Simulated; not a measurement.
TlSn, one cell by several methods

```
CELL_PARAMETERS angstrom
3.56170 0.00000 0.00000
0.00000 3.56170 0.00000
0.00000 0.00000 4.50625
ATOMIC_POSITIONS crystal
Tl 0.00000 0.00000 0.00000
Sn 0.50000 0.50000 0.50000
```

Atoms are numbered in the order listed.

The geometry is COD entry 1539744, unchecked; take it as a test cell. The listed cell was then made from it by scaling, straining or moving an atom.

No spin–orbit coupling, which matters for the heavy atoms here.

All numbers are computed: DFT, PBE, PAW with the program's default frozen-core files, scalar-relativistic; DFT, PBE, all-electron LAPW, scalar-relativistic.

For PAW: a Γ-centred 9×9×8 k mesh, Fermi–Dirac smearing of 0.08 eV, cutoff 420 eV, no spin polarisation. LAPW targets a basis error of 0.5 meV/atom. The runs share mesh, smearing and spin set-up. Plane-wave (PAW) pressures include the program's estimate of the Pulay term.

Stress and pressure are positive in compression.

The change that made this cell: z strained by +3 % at fixed volume.

PAW results:

| quantity | PAW |
| --- | --- |
| pressure (GPa) | 1.12 |
| stress xx (GPa) | 0.89 |
| stress zz (GPa) | 1.59 |

Question: What does full-potential LAPW give for the same quantities?

Answer: 
```tsv
quantity	LAPW
pressure (GPa)	1.13
stress xx (GPa)	0.89
stress zz (GPa)	1.60
```

Time and hardware: of two timed runs behind this (inputs of 2 atoms), the shorter needed 8.4 s of wall time and the longer 28 s, on one thread (processor not recorded). The program was a development build.
